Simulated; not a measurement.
# Equilibrium volume of ScCu by functional

```xyz
2
Lattice="3.2409 0.0000 0.0000 0.0000 3.2409 0.0000 0.0000 0.0000 3.2409" Properties=species:S:1:pos:R:3 pbc="T T T"
Sc    1.6204    1.6204    1.6204
Cu    0.0000    0.0000    0.0000
```

Structure from Materials Project entry mp-1169 (possibly hypothetical), not relaxed further.

All-electron LAPW, scalar-relativistic.

Settings: a Γ-centred 13×13×13 k mesh, Fermi–Dirac smearing of 0.05 eV, basis error target 1 meV/atom, no spin polarisation.

With r²SCAN, a Birch–Murnaghan fit over five volumes gives V0 = 16.97 Å³/atom, B0 = 95.6 GPa and B0′ = 4.11. At the listed cell (17.02 Å³/atom) the functionals give these pressures:

```csv
functional,P (GPa)
r²SCAN,-0.29
LDA,-6.46
PBEsol,-2.66
PBE,1.56
```

(1) Taking the stiffness at this cell, B = B0 + B0′P = 94.4 GPa, to hold for all functionals, estimate each one's zero-pressure volume for this shape.

(2) A second PBEsol run at V/V(cell) = 1.04 gives -5.79 GPa. Use both PBEsol points to improve its estimate.

Answers

(1) Murnaghan's form from the cell, V0 = V (1 − B0′P/B)^(−1/B0′), gives LDA 16.02, PBEsol 16.57, PBE 17.31 Å³/atom, against 16.97 for r²SCAN; in length, LDA -1.9 %, PBEsol -0.8 %, PBE +0.7 % from r²SCAN. Each functional's own stiffness differs, by 20 to 30 % at times, and the shifts of volume are uncertain by as much.

(2) The mean modulus over that step is −ΔP/Δln V = 80 GPa. A Murnaghan curve with the same B0′ through both points has B0 = 97 GPa and V0 = 16.53 Å³/atom, which replaces the first estimate of 16.57.

Cost: 9 timed runs behind this (inputs of 2 atoms) took 15 to 28 s of wall time each (median 21 s), on one thread (processor not recorded). The program was a development build.
